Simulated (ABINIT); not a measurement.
Crystal: HgF2.

```xyz
3
Lattice="0.0000 2.7700 2.7700 2.7700 0.0000 2.7700 2.7700 2.7700 0.0000" Properties=species:S:1:pos:R:3 pbc="T T T"
Hg    0.0000    0.0000    0.0000
F     4.1550    4.1550    4.1550
F     1.3850    1.3850    1.3850
```

Base run:

| Quantity | Value |
| --- | --- |
| Program | ABINIT 10.8.3 (patched build) |
| Functional | LDA |
| Potentials or basis | JTH PAW LDA v2.0 |
| Cutoff | 626 eV |
| k mesh | 8 × 8 × 8 |
| Occupations | fermi-dirac, width 0.05 eV |
| Spin | no spin polarisation |

Its results: band gap on the k mesh 0.66 eV, direct; pressure -4.9 GPa.

Q: The run is repeated on the same cell with these changes: functional from LDA to PBEsol; potentials or basis from JTH PAW LDA v2.0 to PseudoDojo NC SR PBEsol v0.4.1 standard; cutoff from 626 eV to 1143 eV; valence electrons from 26 to 34. What comes out?

A: Band gap on the k mesh 0.80 eV, direct; pressure -0.4 GPa.

Caveats: spin-orbit coupling is left out, which moves the levels of the heavy elements.

Wall-clock times with 3 atoms in the input: LDA band structure, 34 s; PBEsol band structure, 62 s. They ran on 4 MPI ranks of Intel Xeon Platinum 8488C (Sapphire Rapids). Launch command: `mpirun --bind-to none -np 4 abinit run.abi > log 2>&1`. This isn't a like-for-like benchmark. The hosts were shared with other jobs.
